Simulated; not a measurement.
Property card for Y₂SeO₂

Theory: DFT PBE, scalar-relativistic, plane waves, PAW.

Plane waves to 420 eV, a k mesh through Γ of 9×9×4 on the computed 5-atom cell and Gaussian smearing (0.02 eV); no spin polarisation.

The structure is relaxed at this level of theory with its symmetry kept. Whether it is the stable form of this composition wasn't checked.

```
Y Se O
1.0
     3.84531    0.00000    0.00000
    -1.92266    3.33014    0.00000
     0.00000    0.00000    6.83487
Y Se O
2 1 2
Direct
  0.33333 0.66667 0.29133
  0.66667 0.33333 0.70867
  0.00000 0.00000 0.00000
  0.33333 0.66667 0.62577
  0.66667 0.33333 0.37423
```

| Quantity | Value |
| --- | --- |
| Space group | P-3m1 (No. 164) |
| Volume per atom | 17.50 Å³ |
| Formation energy from the elements' standard states (uncorrected) | -3.111 eV/atom |
| Kohn–Sham band gap | 2.15 eV |
| Löwdin character of the top 1 eV of the valence band | Se 4p 76 %, Y 4d 11 %, O 2p 11 % |
| Löwdin character of the lowest 1 eV of the conduction band | Y 4d 73 %, O 2p 13 %, unprojected 6 % |
| Bader charges (e) | Y (2 in the cell) 2.07, Se (1 in the cell) -1.33, O (2 in the cell) -1.40 |

Cost: 4 timed runs behind this (inputs of 2 to 5 atoms) needed 7.2 to 47 s of wall time each, on one thread (processor not recorded). Among them: PBE single point, 47 s. The program was a development build.
